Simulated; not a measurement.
# Ag3SI: optics inputs, tried as typed, part 2 of 2

Aim: run 2 optics inputs for Ag3SI as typed, and read from each log whether it ends well.

Plane waves, PAW; the settings change from run to run, as each input shows; no spin-orbit coupling unless a run is so named.

**3. Run 2**

The input, input.yaml:

```yaml
crystal:
  lattice:
    - [3.4602986733, 1.9978043705, 2.8483989406]
    - [-3.4602986733, 1.9978043705, 2.8483989406]
    - [0.0, -3.995608741, 2.8483989406]
  atoms:
    - { symbol: Ag, position: [0.5331030266, 0.8865355149, 0.018929932] }
    - { symbol: Ag, position: [0.018929932, 0.5331030266, 0.8865355149] }
    - { symbol: Ag, position: [0.8865355149, 0.018929932, 0.5331030266] }
    - { symbol: S, position: [0.0359335401, 0.0359335401, 0.0359335401] }
    - { symbol: I, position: [0.4943979865, 0.4943979865, 0.4943979865] }
kpoints:
  mp_grid: { grid: [6, 6, 6] }
hamiltonian:
  xc: lda
scf:
  occupations: { method: fixed }
output:
  optics:
    e_range: [2, 15]
    de: 0.2
    sigma: 0.15
    scissors: 0.6
    scheme: fermi_dirac
    bands: scf
```

On the command line:

```sh
> dft run input.yaml --threads 2 --pin off --max-ram 20275MiB --backend cpu --events-out ev --progress --plain --runs-dir out
```

The log of the run:

```text
Engine: dft, x86_64-unknown-linux-gnu
Pseudopotentials: kind: paw
Pseudopotential: Ag, paw, valence charge 19, recommended cutoff 420 eV (normal), Ag.paw
Pseudopotential: S, paw, valence charge 6, recommended cutoff 420 eV (normal), S.paw
Pseudopotential: I, paw, valence charge 17, recommended cutoff 420 eV (normal), I.paw
Functional definition: SPW92
  exchange = slater_x
  correlation = pw_c
Crystal: 5 atoms, lattice volume = 118.146 Å³
Basis set: ecut = 420 eV, 2319 PW (Γ)
Bands: 48, of which v1, the nominal top of the filled ones, is band 40 counted from 1 (39 counted from 0)
Symmetry: 3 space group operations
Space group: R3 (ITA 146), of the structure as read, at distance tolerance 4.9e-5 Å
k-points: 40 of 216 (time reversal used)
Non-local potential: Ag, projectors of the file, l = 0: 3, l = 1: 2, l = 2: 2, l = 3: 1
Non-local potential: S, projectors of the file, l = 0: 2, l = 1: 2, l = 2: 2
Non-local potential: I, projectors of the file, l = 0: 2, l = 1: 2, l = 2: 2, l = 3: 2
PAW form: soft (Blöchl's): semilocal exchange-correlation on the pseudo side does not see the compensation charge
PAW frozen core: Ag, regenerated for the run's functional, and the local potential with it (the file was generated under x = pbe(κ = 0.804, μ = 0.2195149727645171), c = pbe(β = 0.06672455060314922))
PAW frozen core: S, regenerated for the run's functional, and the local potential with it (the file was generated under x = pbe(κ = 0.804, μ = 0.2195149727645171), c = pbe(β = 0.06672455060314922))
PAW frozen core: I, regenerated for the run's functional, and the local potential with it (the file was generated under x = pbe(κ = 0.804, μ = 0.2195149727645171), c = pbe(β = 0.06672455060314922))
PAW one-centre angular grid: Ag, 590 points (default); XC on 64 Gauss nodes
PAW one-centre angular grid: S, 110 points (default); XC on 64 Gauss nodes
PAW one-centre angular grid: I, 590 points (default); XC on 64 Gauss nodes
Initial density: superposition of atomic densities (neutral atoms: chi_scale 0, normalization atom), corrected by the library's trained network
Initial wavefunctions: pseudopotential atomic-orbital guess
Functional: x = slater, c = lda
SCF iter   1: F=—  HF=-30599.857746 eV  |F-HF|=—  |Δ(HF+E_count)|=         —  Δρ=1.08e-2  dr2=1.41e-1  ethr=1.77e-3  ⟨swp⟩=5.7  Hψ=6307  notcnv=0  defer=226
preconditioner: auto → Resta (q_TF=auto, 2.557 Å⁻¹)  ε∞=7.7  [insulator: Δε(μ)=0.411 eV  Ē_g=8.962 eV  n_scr=26 (ndim 8)  ℏωp=23.2 eV  f_vac=0.046  ε∞_Penn≈7.7]
SCF iter   2: F=—  HF=-30599.822264 eV  |F-HF|=—  |Δ(HF+E_count)|=   3.55e-2  Δρ=3.64e-3  dr2=1.34e-2  ethr=1.76e-4  ⟨swp⟩=2.0  Hψ=3006  notcnv=0  defer=238
SCF iter   3: F=—  HF=-30599.818954 eV  |F-HF|=—  |Δ(HF+E_count)|=   3.31e-3  Δρ=1.56e-3  dr2=2.43e-3  ethr=1.67e-5  ⟨swp⟩=2.1  Hψ=2001  notcnv=0  defer=238
SCF iter   4: F=—  HF=-30599.818328 eV  |F-HF|=—  |Δ(HF+E_count)|=   6.27e-4  Δρ=2.83e-4  dr2=1.21e-4  ethr=3.04e-6  ⟨swp⟩=2.1  Hψ=2647  notcnv=0  defer=237
SCF iter   5: F=—  HF=-30599.818332 eV  |F-HF|=—  |Δ(HF+E_count)|=   4.01e-6  Δρ=8.75e-5  dr2=9.88e-6  ethr=1.51e-7  ⟨swp⟩=2.3  Hψ=2696  notcnv=0  defer=223
SCF iter   6: F=—  HF=-30599.818331 eV  |F-HF|=—  |Δ(HF+E_count)|=   6.04e-7  Δρ=1.99e-5  dr2=8.40e-7  ethr=1.24e-8  ⟨swp⟩=2.1  Hψ=2733  notcnv=0  defer=218
SCF iter   7: F=—  HF=-30599.818336 eV  |F-HF|=—  |Δ(HF+E_count)|=   5.13e-6  Δρ=6.81e-6  dr2=7.93e-8  ethr=1.05e-9  ⟨swp⟩=2.0  Hψ=3021  notcnv=0  defer=218
SCF iter   8: F=—  HF=-30599.818336 eV  |F-HF|=—  |Δ(HF+E_count)|=   3.37e-9  Δρ=2.29e-6  dr2=5.41e-9  ethr=9.91e-11  ⟨swp⟩=2.0  Hψ=2938  notcnv=0  defer=218
SCF iter   9: F=—  HF=-30599.818336 eV  |F-HF|=—  |Δ(HF+E_count)|=  1.82e-11  Δρ=3.47e-7  dr2=1.31e-10  ethr=6.77e-12  ⟨swp⟩=2.0  Hψ=2938  notcnv=0  defer=218
SCF iter  10: F=-30599.818336 eV  HF=-30599.818336 eV  |F-HF|=0.00e0  |Δ(HF+E_count)|=  2.18e-11  Δρ=9.63e-8  dr2=8.78e-12  ethr=1.00e-12  ⟨swp⟩=11.5  Hψ=8209  notcnv=0
SCF 1 converged in 10 iterations: F = -30599.818336 eV  dr2 = 8.78e-12
Optics k sum: 0 of 40 k-points
[...]
NSCF: frozen V_eff on 1 k-points
NSCF: frozen V_eff on 1 k-points
NSCF: frozen V_eff on 1 k-points
SCF converged after 10 iterations
Free energy (F): -30599.818336 eV
Harris-Foulkes:  -30599.818336 eV  (|F-HF|=0.00e0)
Internal energy: -30599.818336 eV  (E = F + TS)
E sigma→0 (E₀):  -30599.818336 eV
Fermi energy:    9.512405 eV
--- Per-component energies (eV) ---
  E_band       = -1376.701693
  E_kinetic    = 1877.907033
  E_local      = -10789.741536  (includes V_loc(G=0)·N_el)
  E_nonlocal   = 208.703252
  E_hartree    = 4956.147793
  E_xc         = -770.163729
  E_vxc        = -914.441569  (∫ρ·V_xc dr)
  E_paw        = -16544.111934  (= ΣΔE_a)
  E_vpaw       = -1671.425199  (= ΣTr[D̂ρ^β])
  E_aug_tail   = 0.000861  (compensation charges beyond the density's cutoff)
  E_ewald      = -9541.668911
  E_core_change = 3.108835  (= ΣΔE_core)
  E_smearing   = -0.000000  (= −TS)
  E_closure    = 0.000000  (closes the sum)
  Σ components = -30599.818336   (vs F -30599.818336, Δ=0.00e0)
--- Band table (eV; the first three rows and the last of 40) ---
  k-point 0: bands = ["-81.0241", "-81.0205", "-81.0205", "-44.6342", "-44.6201", "-44.6201", "-44.5828", "-44.5828", "-44.5791", "-44.5722", "-44.5722", "-44.5656", "-34.9972", "-34.9972", "-34.9907", "-34.9907", "-34.9896", "-3.3364", "-2.6442", "5.0970", "5.0970", "5.1114", "5.6163", "5.6748", "5.6748", "5.9504", "5.9504", "5.9703", "6.3823", "6.3823", "6.5185", "6.7834", "6.7834", "6.8859", "7.2433", "7.2433", "7.4070", "8.9534", "9.1290", "9.1290", "9.9386", "11.7586", "11.7586", "16.4861", "16.8165", "16.8165", "17.3770", "17.3770"]
  k-point 1: bands = ["-81.0240", "-81.0208", "-81.0203", "-44.6350", "-44.6217", "-44.6171", "-44.5851", "-44.5819", "-44.5795", "-44.5721", "-44.5715", "-44.5654", "-34.9972", "-34.9972", "-34.9907", "-34.9907", "-34.9896", "-3.2709", "-2.6589", "4.7669", "5.0481", "5.3171", "5.5019", "5.5705", "5.7300", "5.8329", "5.9279", "6.0358", "6.2479", "6.4131", "6.5634", "6.7263", "6.8106", "6.8581", "7.2259", "7.3925", "7.5822", "8.6238", "8.9763", "9.1405", "10.6654", "11.8647", "12.3559", "15.6033", "16.1836", "16.5077", "16.9437", "17.3897"]
  k-point 2: bands = ["-81.0237", "-81.0211", "-81.0202", "-44.6363", "-44.6221", "-44.6135", "-44.5881", "-44.5817", "-44.5801", "-44.5719", "-44.5706", "-44.5650", "-34.9972", "-34.9972", "-34.9907", "-34.9907", "-34.9896", "-3.1081", "-2.7184", "4.4411", "4.9414", "5.1832", "5.3230", "5.4308", "5.6364", "5.8058", "6.0424", "6.1732", "6.2097", "6.4331", "6.5299", "6.6920", "6.8034", "6.8864", "7.1633", "7.6144", "7.9400", "8.3668", "8.7634", "9.0714", "11.8155", "12.2309", "13.3427", "14.3662", "15.7081", "15.8445", "16.4457", "16.6973"]
  k-point 39: bands = ["-81.0225", "-81.0213", "-81.0213", "-44.6437", "-44.6102", "-44.6102", "-44.5966", "-44.5847", "-44.5847", "-44.5673", "-44.5673", "-44.5648", "-34.9972", "-34.9972", "-34.9907", "-34.9907", "-34.9896", "-2.6978", "-2.6440", "4.1105", "4.2725", "4.2725", "5.7033", "5.7033", "5.8404", "6.1640", "6.1640", "6.2321", "6.3825", "6.3825", "6.4871", "6.6165", "6.6165", "6.7343", "6.8867", "6.8867", "7.0671", "8.1551", "8.2754", "8.2754", "13.3434", "14.0579", "14.0579", "16.0195", "16.0195", "16.0635", "16.7137", "19.2829"]
```

Run time: 90 s. Hardware: 2 threads of AMD EPYC 7R13 (Zen 3), shared host; peak memory 1.3 GiB.

From the head of optics.tsv:

```
# eps_inf(xx yy zz) = 7.995347 7.995347 8.060988
# eps_inf_bands = summed_by_request
# eps_inf_summed_bands(xx yy zz) = 7.995347 7.995347 8.060988
# eps2_relative_error = 0.0015
# eps_inf_relative_error = 0.0037
# f_sum_n_eff(xx yy zz) = 16.186299 16.186299 15.845926 of n_electrons = 80.000000
# n_bands = 48
# valid_up_to_ev = 6.378557
# least_direct_gap_ev = 8.095808e-1 at k(fractional) = 0.000000 0.000000 0.000000, k_point = 0, channel = 0, bands = 39 40 (counted from 0)
```

The dielectric function from optics.tsv (yy equals xx), one row in 2 (narrow peaks fall between the rows), cut at 6.2 eV, above which the bands summed leave lines out:

```csv
E (eV),ε₂ xx,ε₂ zz,ε₁ xx,ε₁ zz
2.00,2.38,2.08,9.79,10.85
2.40,3.25,3.73,10.37,11.76
2.80,5.39,6.85,10.63,11.65
3.20,7.43,9.49,9.35,9.39
3.60,8.49,10.45,7.46,6.18
4.00,8.68,9.39,5.50,3.32
4.40,7.77,7.42,4.44,2.40
4.80,7.71,6.34,4.60,2.91
5.20,9.14,6.81,4.07,3.61
5.60,9.44,7.92,1.95,3.15
6.00,8.85,8.58,0.43,1.84
```

Tallest peaks of ε₂ in the range shown (mean of the periodic axes): 9.2 at 3.80 eV, 8.9 at 5.60 eV. The range starts at 2.0 eV, above the onset, so lower lines are cut off.

**4. How the runs ended**

This closing draws on all 2 parts.

| run | settings | ended | result | time |
| --- | --- | --- | --- | --- |
| 1 | r2SCAN, 2×2×2, fermi-dirac width 0.4 eV, scissors 1.5 eV | converged | ε∞ 5.46 (xx, yy), 5.54 (zz); tallest peak of ε₂: not reached: the spectrum is complete only to 5.4 eV | 20 s |
| 2 | LDA, 6×6×6, fermi-dirac width 0.15 eV, scissors 0.6 eV | converged | ε∞ 8.00 (xx, yy), 8.06 (zz); tallest peak of ε₂: 9.2 at 3.80 eV (complete to 6.2 eV) (the range starts at 2.0 eV, above the onset) | 90 s |

**Reading.** 2 converged. These values shouldn't be quoted for the material: the settings weren't chosen for accuracy.
